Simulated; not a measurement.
Runs of the program on AgO. It takes space group F-43m (No. 216, cubic). Conventional cell: a = 4.816 Å, b = 4.816 Å, c = 4.816 Å, α = 90.00°, β = 90.00°, γ = 90.00°. Ag (site symmetry -43m) has 4 O at 2.09 Å as nearest neighbours. Around O (site symmetry -43m) lie 4 Ag at 2.09 Å.

```csv
task,level,potentials or basis,spin,U,cell,k mesh,cutoff (eV),smearing,broadening,hubbard projectors,double counting,mesh quality,gap on the mesh (eV),pressure (GPa)
optical spectrum,rPW86-PBE+D3(BJ),PseudoDojo standard (PBE files),off,-,volume scaled by 0.92,10 × 10 × 10,1143,methfessel-paxton 0.1 eV,0.2 eV,-,-,not flagged,none,-
single point,PBE,built-in PAW,off,-,"atoms moved at random, drawn with an rms of 0.05 Å",10 × 10 × 10,420,fermi-dirac 0.05 eV,-,-,-,not flagged,none,18.2
density of states,exchange-only PBE,JTH PAW,off,-,as given,10 × 10 × 10,1380,methfessel-paxton 0.1 eV,-,-,-,not flagged,none,35.2
electric field gradients,PBE+D4+U,built-in PAW,"SOC, no magnetisation",Ag d U = 8 eV,as given,10 × 10 × 10,420,methfessel-paxton 0.01 eV,-,atomic,fll (the default),not flagged,none,18.2
electron localisation function,HF,built-in PAW earlier set,off,-,as given,6 × 6 × 6,900,fermi-dirac 0.05 eV,-,-,-,coarse,none,18.5
density of states,revPBE,built-in PAW,"SOC, no magnetisation",-,as given,10 × 10 × 10,420,methfessel-paxton 0.1 eV,-,-,-,not flagged,none,(a)
single point,PBE,built-in PAW,off,-,as given,10 × 10 × 10,420,fermi-dirac 0.05 eV,-,-,-,not flagged,none,18.0
```

Task: Estimate the missing entries.

Result: (a) 21.2.

Caveats: some runs use coarse meshes; an odd number of electrons without spin polarisation forces a metal (some runs); a magnetic or distorted state may lie lower (some runs); so large a pressure means that the cell lies far from this level's equilibrium, or that cutoff or potentials fall short (some runs); pairwise dispersion overbinds metals, which lowers pressure and volume (some runs); the PAW data sets come from PBE, with cores solved anew for the run's functional, which leaves a small shift of forces and pressure (some runs); the potentials were made for another functional, which shifts forces and pressure (some runs); spectra need much finer meshes, so this one isn't converged (some runs).

A k mesh can miss the band edges, and rows without SOC leave out spin-orbit coupling on Ag.

A gap of «none» marks a metal or a gap under the smearing width.

The runs don't all hold the same shells in valence.

Time and hardware: 7 timed runs behind this (inputs of 2 atoms) needed 1.7 s to 2.5 min of wall time each (median 16 s), on one thread of Arm Neoverse V2 or Intel Xeon at 2.3 GHz. Launch command of the longest: `dft run input.yaml --threads 1 --pin off --max-ram 2560MiB --backend cpu --events-out ev --progress --plain --runs-dir out`. The hosts were shared, so the times are rough. The program was a development build.
